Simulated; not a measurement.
TaRu:

```
Ta Ru
1.0
     1.65412   -2.34161    0.00000
     1.65412    2.34161    0.00000
     0.00000    0.00000    4.16242
Ta Ru
1 1
Direct
  0.50000 0.50000 0.50000
  0.00000 0.00000 0.00000
```

The cell comes from a database or a generator and needn't be the stable form of this composition.

Base run:

- Program: an electronic-structure code
- Functional: PBEsol
- Potentials or basis: built-in PAW
- Cutoff: 420 eV
- Density cutoff: 1680 eV
- k mesh: 7 × 7 × 5
- Occupations: fermi-dirac, width 0.05 eV
- Spin: spin-orbit coupling, no magnetisation

Its results: band gap on the k mesh none (metal or under the smearing width); pressure -8.5 GPa.

Task: The run is repeated on the same cell with these changes: functional from PBEsol to LDA. What comes out?

Result: Band gap on the k mesh none (metal or under the smearing width); pressure -13.7 GPa.

LDA binds more tightly than PBEsol, so the same cell stands under less pressure.

Caveats: the PAW data sets come from PBE, with cores solved anew for the run's functional, which leaves a small shift of forces and pressure.

Not every run made on this cell is shown here.

Wall time of the runs with 2 atoms in the input: LDA band structure with spin-orbit coupling, 21 s; PBEsol band structure with spin-orbit coupling, 29 s. They ran on 2 threads of Arm Neoverse V1. This isn't a like-for-like benchmark. The hosts were shared with other jobs. The program was a development build.
